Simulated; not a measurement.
## K3ScF6 from KF and ScF3: a reaction energy, step by step

With the program's Python interface.

The script reads `k3scf6_k3scf6_fm_3m.cif`:
```cif
data_K3ScF6
_cell_length_a 6.330915
_cell_length_b 6.330915
_cell_length_c 6.330915
_cell_angle_alpha 60.00000
_cell_angle_beta 60.00000
_cell_angle_gamma 60.00000
_symmetry_space_group_name_H-M 'P 1'
_symmetry_Int_Tables_number 1
loop_
_symmetry_equiv_pos_as_xyz
'x, y, z'
loop_
_atom_site_label
_atom_site_type_symbol
_atom_site_fract_x
_atom_site_fract_y
_atom_site_fract_z
K1 K    0.750000    0.750000    0.750000
K2 K    0.250000    0.250000    0.250000
K3 K    0.500000    0.500000    0.500000
Sc4 Sc    0.000000    0.000000    0.000000
F5 F    0.775430    0.224570    0.224570
F6 F    0.224570    0.224570    0.775430
F7 F    0.224570    0.775430    0.775430
F8 F    0.224570    0.775430    0.224570
F9 F    0.775430    0.224570    0.775430
F10 F    0.775430    0.775430    0.224570
```

Contents of `k3scf6_kf_fm_3m.vasp`:
```text
KF
1.0
   0.00000000    2.67185000    2.67185000
   2.67185000    0.00000000    2.67185000
   2.67185000    2.67185000    0.00000000
K F
1 1
Direct
   0.00000000    0.00000000    0.00000000
   0.50000000    0.50000000    0.50000000
```

The script reads `k3scf6_scf3_pm_3m.vasp`:
```text
ScF3
1.0
   4.01245000    0.00000000    0.00000000
   0.00000000    4.01245000    0.00000000
   0.00000000    0.00000000    4.01245000
Sc F
1 3
Direct
   0.00000000    0.00000000    0.00000000
   0.50000000    0.00000000    0.00000000
   0.00000000    0.50000000    0.00000000
   0.00000000    0.00000000    0.50000000
```

Run as a notebook:

```python
from collections import Counter

import dft as az
from ase.io import read
import numpy as np
```

```python
def solve(name, crystal):
    calc = (
        crystal.calculation()
        .functional("PBEsol")
        .basis(500)
        .kpoints(spacing=0.4)
        .occupations("fermi_dirac", width=0.01)
        .stress()  # positive in compression
    )
    calc = calc.relax(force_tolerance=0.03, max_steps=40, cell=True)
    return calc.run()
```

```python
def counts(outcome):
    return Counter(site.symbol for site in outcome.lattice.sites)
```

```python
def volume_per_atom(outcome):
    return abs(np.linalg.det(outcome.lattice.cell_ang)) / len(outcome.lattice.sites)
```

```python
phases = {}
atoms = read("k3scf6_k3scf6_fm_3m.cif")
k3scf6_fm_3m = az.Crystal.from_ase(atoms)
phases["K3ScF6 Fm-3m"] = k3scf6_fm_3m
atoms = read("k3scf6_kf_fm_3m.vasp", format="vasp")
kf_fm_3m = az.Crystal.from_ase(atoms)
phases["KF Fm-3m"] = kf_fm_3m
atoms = read("k3scf6_scf3_pm_3m.vasp", format="vasp")
scf3_pm_3m = az.Crystal.from_ase(atoms)
phases["ScF3 Pm-3m"] = scf3_pm_3m
```

```python
done = {}
for name, crystal in phases.items():
    done[name] = solve(name, crystal)
    print(f"{name}: {done[name].report['energy_sigma0_ev']:.4f} eV, {len(done[name].lattice.sites)} atoms")

# cells of each reactant that make one cell of the product
elements = sorted(counts(done["K3ScF6 Fm-3m"]))
matrix = np.array([[counts(done[name])[e] for name in ("KF Fm-3m", "ScF3 Pm-3m")] for e in elements], float)
x = np.linalg.lstsq(matrix, [counts(done["K3ScF6 Fm-3m"])[e] for e in elements], rcond=None)[0]
energy = done["K3ScF6 Fm-3m"].report["energy_sigma0_ev"] - sum(k * done[name].report["energy_sigma0_ev"] for k, name in zip(x, ("KF Fm-3m", "ScF3 Pm-3m")))
n = len(done["K3ScF6 Fm-3m"].lattice.sites)
before = sum(k * len(done[name].lattice.sites) * volume_per_atom(done[name]) for k, name in zip(x, ("KF Fm-3m", "ScF3 Pm-3m"))) / n
print(f"{x[0]:.3f} cells of KF Fm-3m + {x[1]:.3f} cells of ScF3 Pm-3m -> 1 cell of K3ScF6 Fm-3m")
print(f"reaction energy {1000 * energy / n:+.1f} meV/atom ({96.4853 * energy / n:+.2f} kJ per mole of atoms)")
print(f"volume per atom {before:.3f} -> {volume_per_atom(done['K3ScF6 Fm-3m']):.3f} A^3")
```

    K3ScF6 Fm-3m: -11478.0615 eV, 10 atoms
    KF Fm-3m: -2319.1107 eV, 2 atoms
    ScF3 Pm-3m: -4520.2071 eV, 4 atoms
    3.000 cells of KF Fm-3m + 1.000 cells of ScF3 Pm-3m -> 1 cell of K3ScF6 Fm-3m
    reaction energy -52.2 meV/atom (-5.04 kJ per mole of atoms)
    volume per atom 17.720 -> 17.888 A^3

The reaction energy is -52.2 meV an atom, so the product lies below the reactants. The volume per atom goes from 17.720 to 17.888 Å³ (+0.9 %).

What to keep in mind:
- Total energies depend on the potentials; only differences at equal settings carry meaning.
- No spin polarisation was allowed.
- The cells come from databases of deposited and of computed structures, and not all need be stable phases.
- The reactants and the product are the structures named, not necessarily the lowest of each compound, so sign and change of volume hang on that choice. A semilocal functional's error on such energies is often 0.05 to 0.1 eV an atom, and 0.1 to 0.3 eV against gases such as O2 or F2.
- Wall time of the script: 24 s on 1 thread of Arm Neoverse V1, on a shared host, peak memory 0.61 GiB.

(Lines on the test bed's own set-up are left out of the output.)
